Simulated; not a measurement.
**Ge: one cell under several functionals**

How much do pressure and electronic structure of Ge hang on the functional? The cell is held and solved under PBEsol, r²SCAN, PBE. Some runs scale the volume too.

Program: an electronic-structure code. Level of theory: DFT, scalar-relativistic, functionals as named in each step. These are calculated values, not measurements.

**1. The starting structure**

Symmetry: Imma, No. 74, orthorhombic system. Conventional cell: a = 4.992 Å, b = 5.302 Å, c = 2.874 Å, α = 90.00°, β = 90.00°, γ = 90.00°. Ge (site symmetry mm2) is surrounded by 6 Ge at 2.68 to 2.87 Å.

Structure file:

```cif
data_structure
_symmetry_space_group_name_H-M 'Imma'
_symmetry_Int_Tables_number 74
_cell_length_a 4.9918
_cell_length_b 5.3017
_cell_length_c 2.8739
_cell_angle_alpha 90.000
_cell_angle_beta 90.000
_cell_angle_gamma 90.000
_cell_volume 76.06
loop_
_atom_site_label
_atom_site_type_symbol
_atom_site_symmetry_multiplicity
_atom_site_Wyckoff_symbol
_atom_site_fract_x
_atom_site_fract_y
_atom_site_fract_z
_atom_site_occupancy
Ge1 Ge 4 e 0.00000 0.25000 0.93594 1
```

The file gives the conventional cell by its symmetry; the runs use the cell typed in the input.

Atoms are numbered in the order of the input: Ge1, Ge2.

**2. PBEsol, LAPW**

File input.yaml:

```yaml
crystal:
  lattice:
    - [-2.495898, 2.650863, 1.436947]
    - [2.495898, -2.650863, 1.436947]
    - [2.495898, 2.650863, -1.436947]
  atoms:
    - { symbol: Ge, position: [0.685943, 0.935943, 0.75] }
    - { symbol: Ge, position: [0.314057, 0.064057, 0.25] }
kpoints:
  mp_grid: { grid: [15, 15, 15] }
  band_path:
    path:
      - [0.0, 0.0, 0.0]
      - [0.5, -0.5, 0.5]
      - [0.4716251834, -0.4716251834, 0.5283748166]
      - [-0.4716251834, 0.4716251834, 0.4716251834]
      - [0.0, 0.0, 0.0]
      - [0.3234593264, 0.3234593264, -0.3234593264]
      - [0.6765406736, -0.3234593264, 0.3234593264]
      - [0.5, -0.5, 0.5]
      - [0.0, 0.0, 0.0]
    npoints: 5
scf:
  occupations: { method: fermi_dirac, width: 0.03 }
hamiltonian:
  xc: pbesol
  pseudopotentials: { kind: all_electron, lapw: { basis_error: 0.0005 } }
output:
  forces: true
  stress: true
  eigenvalues: true
```

Started as:

```bash
$ dft run input.yaml --threads 1 --pin off --max-ram 2048MiB --backend cpu --events-out ev --progress --plain --runs-dir out
```

Output, cut to the lines that bear on the results:

```text
LAPW: plane waves up to 8.475 Å⁻¹, error target 5.0e-4 eV per atom; small_component_spin mean_spin; Ge in spheres of 1.338 Å, 22 of its electrons in bands, Dirac shells []
[...]
Pseudopotentials: kind: all_electron
Pseudopotential: Ge, LAPW, valence charge 22, Koelling and Harmon's equation, gaussian nucleus
Functional definition: PBEsol
[...]
Crystal: 2 atoms, lattice volume = 38.029 Å³
Basis set: ecut = 273.6658773422155 eV, 399 PW (Γ), FFT grids on a1+a2, a2, a3, exchange–correlation at level 2
Bands: 27, of which v1, the nominal top of the filled ones, is band 22 counted from 1 (21 counted from 0)
Symmetry: 8 space group operations
Space group: Imma (ITA 74), of the structure as read, at distance tolerance 3.4e-5 Å
k-points: 512 of 3375
[...]
SCF iter   1: F=—  HF=-114149.350668 eV  |F-HF|=—  |Δ(HF+E_count)|=         —  Δρ=1.27e-2  dr2=3.54e-2  ethr=8.01e-5  ⟨swp⟩=3.0  Hψ=92150  notcnv=0
[...]
SCF iter   7: F=-114149.322561 eV  HF=-114149.322561 eV  |F-HF|=2.38e-8  |Δ(HF+E_count)|=   5.47e-7  Δρ=1.60e-5  dr2=8.64e-8  ethr=8.39e-9  ⟨swp⟩=2.0  Hψ=40057  notcnv=0
[...]
NSCF: frozen V_eff on 41 k-points
SCF converged after 7 iterations
Free energy (F): -114149.322561 eV
[...]
E sigma→0 (E₀):  -114149.321331 eV
Entropy (-TS):   -0.002459 eV (-1.229 meV/atom)
Fermi energy:    12.315716 eV
[...]
--- Forces (eV/Å), atoms counted from 1 ---
  atom   1  Ge     0.00000000     0.00000000    -0.04341396
  atom   2  Ge     0.00000000     0.00000000     0.04341396
[...]
--- Stress (GPa, compression-positive) ---
       -2.359085       0.000000       0.000000
        0.000000      -3.059039       0.000000
        0.000000       0.000000      -2.180188
  P = ⅓ Tr σ = -2.5328 GPa (-25.328 kbar)
--- Band table (eV; the first three rows and the last of 512) ---
[...]
```

It took 2.3 min on 1 thread of Intel Xeon Platinum 8259CL at 2.50GHz (Skylake/Cascade Lake), shared host.

In short: pressure -2.53 GPa; no gap; largest force 0.043 eV/Å.

**3. PBEsol, PAW**

Changes to input.yaml since step 2:

```diff
@@ -26,3 +26,3 @@
   xc: pbesol
-  pseudopotentials: { kind: all_electron, lapw: { basis_error: 0.0005 } }
+  pseudopotentials: { kind: paw }
 output:
@@ -31 +31,2 @@
   eigenvalues: true
+  efg: { contact_densities: true }
```

Started as:

```bash
$ dft run input.yaml --threads 1 --pin off --max-ram 2048MiB --backend cpu --events-out ev --progress --plain --runs-dir out
```

Output, cut to the lines that bear on the results:

```text
[...]
Pseudopotentials: kind: paw
Pseudopotential: Ge, paw, valence charge 14, recommended cutoff 420 eV (normal)
Functional definition: PBEsol
[...]
Crystal: 2 atoms, lattice volume = 38.029 Å³
Basis set: ecut = 420 eV, 765 PW (Γ), exchange–correlation on 54×54×54 points (8 copies of the dense FFT grid, shifted against one another)
Bands: 18, of which v1, the nominal top of the filled ones, is band 14 counted from 1 (13 counted from 0)
Symmetry: 8 space group operations
Space group: Imma (ITA 74), of the structure as read, at distance tolerance 3.4e-5 Å
k-points: 512 of 3375
[...]
SCF iter   1: F=—  HF=-8506.640530 eV  |F-HF|=—  |Δ(HF+E_count)|=         —  Δρ=2.14e-3  dr2=1.08e-3  ethr=1.77e-3  ⟨swp⟩=5.9  Hψ=38940  notcnv=0
[...]
  atom   1  Ge     0.00000000     0.00000000    -0.04318143
  atom   2  Ge     0.00000000     0.00000000     0.04318143
[...]
--- Stress (GPa, compression-positive) ---
       -2.390908       0.000000       0.000000
        0.000000      -3.084185       0.000000
        0.000000       0.000000      -2.215337
  P = ⅓ Tr σ = -2.5635 GPa (-25.635 kbar)
--- PAW observables at the nuclei: V_zz in 10²¹ V/m², potentials from the cell's mean, atoms counted from 1 ---
  atom   1  Ge V_zz =    -3.646323   η = 0.6675   by run symmetry: allowed
            electrostatic potential = -4323.920122 V   contact ρ = 209870.688487 e/Å³
  atom   2  Ge V_zz =    -3.646323   η = 0.6675   by run symmetry: allowed
            electrostatic potential = -4323.920122 V   contact ρ = 209870.688487 e/Å³
--- Band table (eV; the first three rows and the last of 512) ---
  k-point 0: bands = ["-14.0557", "-13.9780", "-13.9764", "-13.9750", "-13.9403", "-13.9027", "-13.8438", "-13.8395", "-13.8129", "-13.7439", "-2.4398", "6.8440", "8.3184", "8.7668", "14.0828", "17.6054", "17.8338", "18.5530"]
[...]
```

Run time: 28 s. Hardware: 1 thread of Intel Xeon Platinum 8259CL at 2.50GHz (Skylake/Cascade Lake), shared host.

This run gives: pressure -2.56 GPa; no gap; largest force 0.043 eV/Å; Vzz Ge1 -3.65 (η = 0.67) (10²¹ V/m²).

**4. PBEsol, LAPW, volume × 0.96**

File input.yaml:

```yaml
crystal:
  lattice:
    - [-2.4621655136, 2.6150361352, 1.4175264166]
    - [2.4621655136, -2.6150361352, 1.4175264166]
    - [2.4621655136, 2.6150361352, -1.4175264166]
  atoms:
    - { symbol: Ge, position: [0.685943, 0.935943, 0.75] }
    - { symbol: Ge, position: [0.314057, 0.064057, 0.25] }
kpoints:
  mp_grid: { grid: [15, 15, 15] }
scf:
  occupations: { method: fermi_dirac, width: 0.03 }
hamiltonian:
  xc: pbesol
  pseudopotentials: { kind: all_electron, lapw: { basis_error: 0.0005 } }
output:
  forces: true
  stress: true
  eigenvalues: true
```

Started as:

```bash
$ dft run input.yaml --threads 1 --pin off --max-ram 2048MiB --backend cpu --events-out ev --progress --plain --runs-dir out
```

Output, cut to the lines that bear on the results:

```text
LAPW: plane waves up to 8.624 Å⁻¹, error target 5.0e-4 eV per atom; small_component_spin mean_spin; Ge in spheres of 1.320 Å, 22 of its electrons in bands, Dirac shells []
[...]
Pseudopotentials: kind: all_electron
Pseudopotential: Ge, LAPW, valence charge 22, Koelling and Harmon's equation, gaussian nucleus
Functional definition: PBEsol
[...]
Crystal: 2 atoms, lattice volume = 36.508 Å³
Basis set: ecut = 283.35001540990595 eV, 399 PW (Γ), FFT grids on a1+a2, a2, a3, exchange–correlation at level 2
Bands: 27, of which v1, the nominal top of the filled ones, is band 22 counted from 1 (21 counted from 0)
Symmetry: 8 space group operations
Space group: Imma (ITA 74), of the structure as read, at distance tolerance 3.3e-5 Å
k-points: 512 of 3375
[...]
SCF iter   1: F=—  HF=-114149.362890 eV  |F-HF|=—  |Δ(HF+E_count)|=         —  Δρ=1.36e-2  dr2=3.83e-2  ethr=8.68e-5  ⟨swp⟩=3.0  Hψ=92104  notcnv=0
[...]
the basis was enlarged: its passes take 63.9 KiB over the memory plan, 1 of 1 planned eigensolver slots
[...]
SCF iter   8: F=-114149.332967 eV  HF=-114149.332967 eV  |F-HF|=9.75e-10  |Δ(HF+E_count)|=   7.50e-8  Δρ=7.54e-6  dr2=1.23e-8  ethr=4.14e-10  ⟨swp⟩=2.0  Hψ=39577  notcnv=0
[...]
SCF converged after 8 iterations
Free energy (F): -114149.332967 eV
[...]
E sigma→0 (E₀):  -114149.331881 eV
Entropy (-TS):   -0.002172 eV (-1.086 meV/atom)
Fermi energy:    13.021083 eV
[...]
--- Forces (eV/Å), atoms counted from 1 ---
  atom   1  Ge     0.00000000     0.00000000    -0.04378009
  atom   2  Ge     0.00000000     0.00000000     0.04378009
[...]
--- Stress (GPa, compression-positive) ---
        0.846678       0.000000       0.000000
        0.000000      -0.323495       0.000000
        0.000000       0.000000       0.867902
  P = ⅓ Tr σ = 0.4637 GPa (4.637 kbar)
--- Band table (eV; the first three rows and the last of 512) ---
[...]
```

Run time: 2.8 min. Hardware: 1 thread of Intel Xeon Platinum 8259CL at 2.50GHz (Skylake/Cascade Lake), shared host.

This run gives: pressure 0.46 GPa; no gap; largest force 0.044 eV/Å.

**5. PBEsol, PAW, volume × 0.96**

Changes to input.yaml since step 4:

```diff
@@ -14,3 +14,3 @@
   xc: pbesol
-  pseudopotentials: { kind: all_electron, lapw: { basis_error: 0.0005 } }
+  pseudopotentials: { kind: paw }
 output:
@@ -19 +19,2 @@
   eigenvalues: true
+  efg: { contact_densities: true }
```

Started as:

```bash
$ dft run input.yaml --threads 1 --pin off --max-ram 2048MiB --backend cpu --events-out ev --progress --plain --runs-dir out
```

Output, cut to the lines that bear on the results:

```text
[...]
Pseudopotentials: kind: paw
Pseudopotential: Ge, paw, valence charge 14, recommended cutoff 420 eV (normal)
Functional definition: PBEsol
[...]
Crystal: 2 atoms, lattice volume = 36.508 Å³
Basis set: ecut = 420 eV, 713 PW (Γ), exchange–correlation on 54×54×54 points (8 copies of the dense FFT grid, shifted against one another)
Bands: 18, of which v1, the nominal top of the filled ones, is band 14 counted from 1 (13 counted from 0)
Symmetry: 8 space group operations
Space group: Imma (ITA 74), of the structure as read, at distance tolerance 3.3e-5 Å
k-points: 512 of 3375
[...]
SCF iter   1: F=—  HF=-8506.651245 eV  |F-HF|=—  |Δ(HF+E_count)|=         —  Δρ=2.28e-3  dr2=1.07e-3  ethr=1.77e-3  ⟨swp⟩=5.9  Hψ=38891  notcnv=0
[...]
  atom   1  Ge     0.00000000     0.00000000    -0.04349339
  atom   2  Ge     0.00000000     0.00000000     0.04349339
[...]
--- Stress (GPa, compression-positive) ---
        0.811777       0.000000       0.000000
        0.000000      -0.349611       0.000000
        0.000000       0.000000       0.825591
  P = ⅓ Tr σ = 0.4293 GPa (4.293 kbar)
--- PAW observables at the nuclei: V_zz in 10²¹ V/m², potentials from the cell's mean, atoms counted from 1 ---
  atom   1  Ge V_zz =    -3.604665   η = 0.6796   by run symmetry: allowed
            electrostatic potential = -4324.618130 V   contact ρ = 209869.045792 e/Å³
  atom   2  Ge V_zz =    -3.604665   η = 0.6796   by run symmetry: allowed
            electrostatic potential = -4324.618130 V   contact ρ = 209869.045792 e/Å³
--- Band table (eV; the first three rows and the last of 512) ---
  k-point 0: bands = ["-13.4721", "-13.3830", "-13.3825", "-13.3793", "-13.3388", "-13.2987", "-13.2302", "-13.2272", "-13.1984", "-13.1223", "-2.1643", "7.6240", "8.8244", "9.2903", "14.6258", "18.4681", "18.7536", "19.5061"]
[...]
```

Wall time 23 s (1 thread of Intel Xeon Platinum 8259CL at 2.50GHz (Skylake/Cascade Lake), shared host).

Result: pressure 0.43 GPa; no gap; largest force 0.043 eV/Å; Vzz Ge1 -3.60 (η = 0.68) (10²¹ V/m²).

**6. r²SCAN, LAPW**

File input.yaml:

```yaml
crystal:
  lattice:
    - [-2.495898, 2.650863, 1.436947]
    - [2.495898, -2.650863, 1.436947]
    - [2.495898, 2.650863, -1.436947]
  atoms:
    - { symbol: Ge, position: [0.685943, 0.935943, 0.75] }
    - { symbol: Ge, position: [0.314057, 0.064057, 0.25] }
kpoints:
  mp_grid: { grid: [15, 15, 15] }
  band_path:
    path:
      - [0.0, 0.0, 0.0]
      - [0.5, -0.5, 0.5]
      - [0.4716251834, -0.4716251834, 0.5283748166]
      - [-0.4716251834, 0.4716251834, 0.4716251834]
      - [0.0, 0.0, 0.0]
      - [0.3234593264, 0.3234593264, -0.3234593264]
      - [0.6765406736, -0.3234593264, 0.3234593264]
      - [0.5, -0.5, 0.5]
      - [0.0, 0.0, 0.0]
    npoints: 5
scf:
  occupations: { method: fermi_dirac, width: 0.03 }
hamiltonian:
  xc: r2scan
  pseudopotentials: { kind: all_electron, lapw: { basis_error: 0.0005 } }
output:
  forces: true
  stress: true
  eigenvalues: true
```

Started as:

```bash
$ dft run input.yaml --threads 1 --pin off --max-ram 2048MiB --backend cpu --events-out ev --progress --plain --runs-dir out
```

Output, cut to the lines that bear on the results:

```text
LAPW: plane waves up to 8.473 Å⁻¹, error target 5.0e-4 eV per atom; small_component_spin mean_spin; Ge in spheres of 1.338 Å, 22 of its electrons in bands, Dirac shells []
[...]
Pseudopotentials: kind: all_electron
Pseudopotential: Ge, LAPW, valence charge 22, Koelling and Harmon's equation, gaussian nucleus
Functional definition: r2SCAN
[...]
Crystal: 2 atoms, lattice volume = 38.029 Å³
Basis set: ecut = 273.5000805687229 eV, 399 PW (Γ), FFT grids on a1+a2, a2, a3, exchange–correlation at level 3
Bands: 27, of which v1, the nominal top of the filled ones, is band 22 counted from 1 (21 counted from 0)
Symmetry: 8 space group operations
Space group: Imma (ITA 74), of the structure as read, at distance tolerance 3.4e-5 Å
k-points: 512 of 3375
[...]
SCF iter   1: F=—  HF=-114251.532871 eV  |F-HF|=—  |Δ(HF+E_count)|=         —  Δρ=1.33e-2  dr2=4.20e-2  dr2_τ=4.56e-3  ethr=9.54e-5  ⟨swp⟩=3.0  Hψ=91968  notcnv=0
[...]
the basis was enlarged: its passes take 430.8 KiB over the memory plan, 1 of 1 planned eigensolver slots
[...]
SCF iter   8: F=-114251.640249 eV  HF=-114251.640249 eV  |F-HF|=2.03e-8  |Δ(HF+E_count)|=   3.49e-8  Δρ=8.45e-6  dr2=1.57e-8  dr2_τ=2.32e-10  ethr=7.57e-10  ⟨swp⟩=2.7  Hψ=40450  notcnv=0
[...]
NSCF: frozen V_eff on 41 k-points
SCF converged after 8 iterations
Free energy (F): -114251.640249 eV
[...]
E sigma→0 (E₀):  -114251.639122 eV
Entropy (-TS):   -0.002253 eV (-1.126 meV/atom)
Fermi energy:    12.338342 eV
[...]
--- Forces (eV/Å), atoms counted from 1 ---
  atom   1  Ge     0.00000000     0.00000000    -0.07697997
  atom   2  Ge     0.00000000     0.00000000     0.07697997
[...]
--- Stress (GPa, compression-positive) ---
       -1.173741       0.000000       0.000000
        0.000000      -2.456199       0.000000
        0.000000       0.000000      -0.717193
  P = ⅓ Tr σ = -1.4490 GPa (-14.490 kbar)
--- Band table (eV; the first three rows and the last of 512) ---
[...]
```

Run time: 2.8 min. Hardware: 1 thread of Intel Xeon Platinum 8259CL at 2.50GHz (Skylake/Cascade Lake), shared host.

In short: pressure -1.45 GPa; no gap; largest force 0.077 eV/Å.

**7. r²SCAN, PAW**

Changes to input.yaml since step 6:

```diff
@@ -26,3 +26,3 @@
   xc: r2scan
-  pseudopotentials: { kind: all_electron, lapw: { basis_error: 0.0005 } }
+  pseudopotentials: { kind: paw }
 output:
@@ -31 +31,6 @@
   eigenvalues: true
+  efg: { contact_densities: true }
+  write_density: true
+  write_potential: true
+  elf: true
+  volumetric_format: npy
```

Started as:

```bash
$ dft run input.yaml --threads 1 --pin off --max-ram 2048MiB --backend cpu --events-out ev --progress --plain --runs-dir out
```

Output, cut to the lines that bear on the results:

```text
[...]
Pseudopotentials: kind: paw
Pseudopotential: Ge, paw, valence charge 14, recommended cutoff 500 eV (meta_gga)
Functional definition: r2SCAN
[...]
Crystal: 2 atoms, lattice volume = 38.029 Å³
Basis set: ecut = 500 eV, 953 PW (Γ), exchange–correlation on 120×120×120 points (64 copies of the dense FFT grid, shifted against one another)
Bands: 18, of which v1, the nominal top of the filled ones, is band 14 counted from 1 (13 counted from 0)
Symmetry: 8 space group operations
Space group: Imma (ITA 74), of the structure as read, at distance tolerance 3.4e-5 Å
k-points: 512 of 3375
[...]
SCF iter   1: F=—  HF=-8605.038507 eV  |F-HF|=—  |Δ(HF+E_count)|=         —  Δρ=6.82e-3  dr2=5.65e-3  dr2_τ=1.45e-3  ethr=1.77e-3  ⟨swp⟩=6.0  Hψ=39342  notcnv=0
[...]
  atom   1  Ge     0.00000000     0.00000000    -0.07595022
  atom   2  Ge     0.00000000     0.00000000     0.07595022
[...]
--- Stress (GPa, compression-positive) ---
       -1.125694       0.000000       0.000000
        0.000000      -2.377692       0.000000
        0.000000       0.000000      -0.694481
  P = ⅓ Tr σ = -1.3993 GPa (-13.993 kbar)
--- PAW observables at the nuclei: V_zz in 10²¹ V/m², potentials from the cell's mean, atoms counted from 1 ---
  atom   1  Ge V_zz =    -4.086829   η = 0.6554   by run symmetry: allowed
            electrostatic potential = -4324.591384 V   contact ρ = 210088.129309 e/Å³
  atom   2  Ge V_zz =    -4.086829   η = 0.6554   by run symmetry: allowed
            electrostatic potential = -4324.591384 V   contact ρ = 210088.129309 e/Å³
--- Band table (eV; the first three rows and the last of 512) ---
  k-point 0: bands = ["-14.7394", "-14.6596", "-14.6561", "-14.6506", "-14.6169", "-14.5748", "-14.5143", "-14.5069", "-14.4771", "-14.4068", "-3.0359", "6.8501", "8.1185", "8.6214", "14.6301", "18.0095", "18.2673", "19.0105"]
[...]
```

It took 64 s on 1 thread of Intel Xeon Platinum 8259CL at 2.50GHz (Skylake/Cascade Lake), shared host.

Read from it: pressure -1.40 GPa; no gap; largest force 0.076 eV/Å; Vzz Ge1 -4.09 (η = 0.66) (10²¹ V/m²).

**8. r²SCAN, LAPW, volume × 1.04**

File input.yaml:

```yaml
crystal:
  lattice:
    - [-2.5287425297, 2.6857467767, 1.4558563658]
    - [2.5287425297, -2.6857467767, 1.4558563658]
    - [2.5287425297, 2.6857467767, -1.4558563658]
  atoms:
    - { symbol: Ge, position: [0.685943, 0.935943, 0.75] }
    - { symbol: Ge, position: [0.314057, 0.064057, 0.25] }
kpoints:
  mp_grid: { grid: [15, 15, 15] }
scf:
  occupations: { method: fermi_dirac, width: 0.03 }
hamiltonian:
  xc: r2scan
  pseudopotentials: { kind: all_electron, lapw: { basis_error: 0.0005 } }
output:
  forces: true
  stress: true
  eigenvalues: true
```

Started as:

```bash
$ dft run input.yaml --threads 1 --pin off --max-ram 2048MiB --backend cpu --events-out ev --progress --plain --runs-dir out
```

Output, cut to the lines that bear on the results:

```text
LAPW: plane waves up to 8.332 Å⁻¹, error target 5.0e-4 eV per atom; small_component_spin mean_spin; Ge in spheres of 1.356 Å, 22 of its electrons in bands, Dirac shells []
[...]
Pseudopotentials: kind: all_electron
Pseudopotential: Ge, LAPW, valence charge 22, Koelling and Harmon's equation, gaussian nucleus
Functional definition: r2SCAN
[...]
Crystal: 2 atoms, lattice volume = 39.550 Å³
Basis set: ecut = 264.493713947152 eV, 391 PW (Γ), FFT grids on a1+a2, a2, a3, exchange–correlation at level 3
Bands: 27, of which v1, the nominal top of the filled ones, is band 22 counted from 1 (21 counted from 0)
Symmetry: 8 space group operations
Space group: Imma (ITA 74), of the structure as read, at distance tolerance 3.4e-5 Å
k-points: 512 of 3375
[...]
SCF iter   1: F=—  HF=-114251.517768 eV  |F-HF|=—  |Δ(HF+E_count)|=         —  Δρ=1.25e-2  dr2=3.96e-2  dr2_τ=4.16e-3  ethr=8.98e-5  ⟨swp⟩=3.0  Hψ=91980  notcnv=0
[...]
the basis was enlarged: its passes take 384.6 KiB over the memory plan, 1 of 1 planned eigensolver slots
[...]
SCF iter   8: F=-114251.614141 eV  HF=-114251.614141 eV  |F-HF|=7.13e-9  |Δ(HF+E_count)|=   9.55e-9  Δρ=4.78e-6  dr2=5.25e-9  dr2_τ=3.17e-9  ethr=4.54e-10  ⟨swp⟩=3.0  Hψ=41683  notcnv=0
[...]
SCF converged after 8 iterations
Free energy (F): -114251.614141 eV
[...]
E sigma→0 (E₀):  -114251.613055 eV
Entropy (-TS):   -0.002172 eV (-1.086 meV/atom)
Fermi energy:    11.684498 eV
[...]
--- Forces (eV/Å), atoms counted from 1 ---
  atom   1  Ge     0.00000000     0.00000000    -0.07753194
  atom   2  Ge     0.00000000     0.00000000     0.07753194
[...]
--- Stress (GPa, compression-positive) ---
       -3.904273       0.000000       0.000000
        0.000000      -4.715707       0.000000
        0.000000       0.000000      -3.254402
  P = ⅓ Tr σ = -3.9581 GPa (-39.581 kbar)
--- Band table (eV; the first three rows and the last of 512) ---
[...]
```

Wall time 2.7 min (1 thread of Intel Xeon Platinum 8259CL at 2.50GHz (Skylake/Cascade Lake), shared host).

This run gives: pressure -3.96 GPa; no gap; largest force 0.078 eV/Å.

(Continued in part 2 of 2.)
